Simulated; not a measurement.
Set up this calculation, as the native input.

```
Task                : relaxation of cell and atoms
Functional          : PBEsol
Dispersion          : D3(BJ)-ATM
Potentials or basis : built-in PAW
Cutoff              : 420 eV (not typed: the program's choice for these potentials)
k mesh              : 7 × 7 × 7
Occupations         : fermi-dirac, width 0.05 eV
Spin                : no spin polarisation
```

Cu3Pd:

```
CELL_PARAMETERS angstrom
3.69000 0.00000 0.00000
0.00000 3.69000 0.00000
0.00000 0.00000 3.69000
ATOMIC_POSITIONS crystal
Pd 0.00000 0.00000 0.00000
Cu 0.50000 0.50000 0.00000
Cu 0.50000 0.00000 0.50000
Cu 0.00000 0.50000 0.50000
```

These files were run (other wordings do the same):

input.yaml

```yaml
crystal:
  lattice:
    - [3.69, 0.0, 0.0]
    - [0.0, 3.69, 0.0]
    - [0.0, 0.0, 3.69]
  atoms:
    - { symbol: Pd, position: [0.0, 0.0, 0.0] }
    - { symbol: Cu, position: [0.5, 0.5, 0.0] }
    - { symbol: Cu, position: [0.5, 0.0, 0.5] }
    - { symbol: Cu, position: [0.0, 0.5, 0.5] }
hamiltonian:
  xc: pbesol
  pseudopotentials: { kind: paw }
  dispersion: d3bjatm
kpoints:
  mp_grid: { grid: [7, 7, 7] }
scf:
  occupations: { method: fermi_dirac, width: 0.05 }
output:
  forces: true
  stress: true
  eigenvalues: true
  write_density: true
  write_potential: true
  elf: true
  volumetric_format: npy
relax:
  f_tol: 0.01
  max_steps: 40
  cell: { stress_tol: 0.05 }
```

Potentials or basis: built-in PAW.

Command:

```console
$ dft run input.yaml --threads 2 --pin off --max-ram 5632MiB --backend cpu --events-out ev --progress --plain --runs-dir out
```

It gave:

* Relaxed volume: 11.87 Å³/atom
* Relaxed cell: a = 3.622 Å, b = 3.622 Å, c = 3.622 Å, α = 90.00°, β = 90.00°, γ = 90.00°
* Space group after relaxing (to 0.05 Å): Pm-3m (No. 221)
* Energy gained by relaxing: 21.5 meV/atom
* Ionic steps: 5
* Pressure after relaxing: 0.0 GPa
* Band gap on the k mesh: none (metal or under the smearing width)

Caveat: the plane-wave basis is chosen anew once the cell has moved, so the energies of steps on either side of that aren't comparable; pairwise dispersion overbinds metals, which lowers pressure and volume; the PAW data sets come from PBE, with cores solved anew for the run's functional, which leaves a small shift of forces and pressure.

Wall time 8.9 s on 2 threads of AMD EPYC 7R13 Processor (Zen 3) (shared host), peak memory 0.41 GiB.
